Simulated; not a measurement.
**CrB2: the effect of functional**

CrB2:

```
Cr B
1.0
     3.02825    0.00000    0.00000
    -1.51413    2.62254    0.00000
     0.00000    0.00000    3.13021
Cr B
1 2
Direct
  0.00000 0.00000 0.00000
  0.66667 0.33333 0.50000
  0.33333 0.66667 0.50000
```

The cell isn't the ideal one: volume scaled by 1.06.

Alike in all runs:

```yaml
Program: an electronic-structure code
Task: single point
Potentials_or_basis: all-electron LAPW, scalar-relativistic
Basis_error_allowed: 0.002 eV/atom
k_mesh: 10 × 10 × 9
Occupations: fermi-dirac, width 0.05 eV
Spin: collinear spin, ferromagnetic start
Starting_moments: "[3.0, 0.0, 0.0] μB"
```

```tsv
functional	cutoff	pressure (GPa)	moment (μB)
LDA	286 eV (chosen from the basis error)	-30.3	1.24
PBEsol	283 eV (chosen from the basis error)	-22.6	1.45
r2SCAN	282 eV (chosen from the basis error)	?	?
```

Question: What does the run with functional r2SCAN give?

Answer: Pressure -11.8 GPa; moment 2.13 μB.

Caveats: a cell with one magnetic atom can't hold antiferromagnetic order, which such compounds often take.

Wall-clock times with 3 atoms in the input: LDA single point, 4.1 s; r2SCAN single point, 6.5 s; PBEsol single point, 7.1 s. They ran on 4 threads of Intel Xeon 6975P-C (Granite Rapids). This isn't a like-for-like benchmark. The hosts were shared with other jobs. The program was a development build.
